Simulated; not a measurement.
NiO2: the effect of functional

NiO2:

```
Ni O
1.0
     2.83561    0.00000    0.00000
    -1.41781    2.45571    0.00000
     0.00000    0.00000    4.67905
Ni O
1 2
Direct
  0.00000 0.00000 0.50000
  0.33333 0.66667 0.29396
  0.66667 0.33333 0.70604
```

The cell comes from a database or a generator and needn't be the stable form of this composition.

The cell isn't the ideal one: volume scaled by 1.04.

Alike in all runs:

* Program: an electronic-structure code
* Task: single point
* Potentials or basis: all-electron LAPW, scalar-relativistic
* Cutoff: 428 eV (chosen from the basis error)
* Basis error allowed: 0.002 eV/atom
* k mesh: 11 × 11 × 6
* Occupations: fermi-dirac, width 0.05 eV
* Spin: collinear spin, ferromagnetic start
* Starting moments: [1.0, 0.0, 0.0] μB

```csv
functional,gap on the mesh (eV),pressure (GPa),largest force (eV/Å)
LDA,0.79,-17.2,1.32
PBEsol,?,?,?
r2SCAN,1.34,-12.0,0.90
```

Task: What does the run with functional PBEsol give?

Result: gap on the mesh 0.86 eV; pressure -11.2 GPa; largest force 0.95 eV/Å.

Caveats: an odd mesh through Γ misses points on the zone boundary, where band edges often lie; the starting moments weren't kept; forces of over 1 eV/Å show positions far from the minimum, so gaps and moduli don't describe the material at rest (some runs).

Wall-clock times with 3 atoms in the input: PBEsol single point, 30 s; LDA single point, 30 s; r2SCAN single point, 44 s. They ran on 4 threads of Intel Xeon at 2.7 GHz. Launch command: `dft run input.yaml --threads 4 --pin off --max-ram 12288MiB --backend cpu --events-out ev --progress --plain --runs-dir out`. This isn't a like-for-like benchmark. The hosts were shared, and the program was a development build.
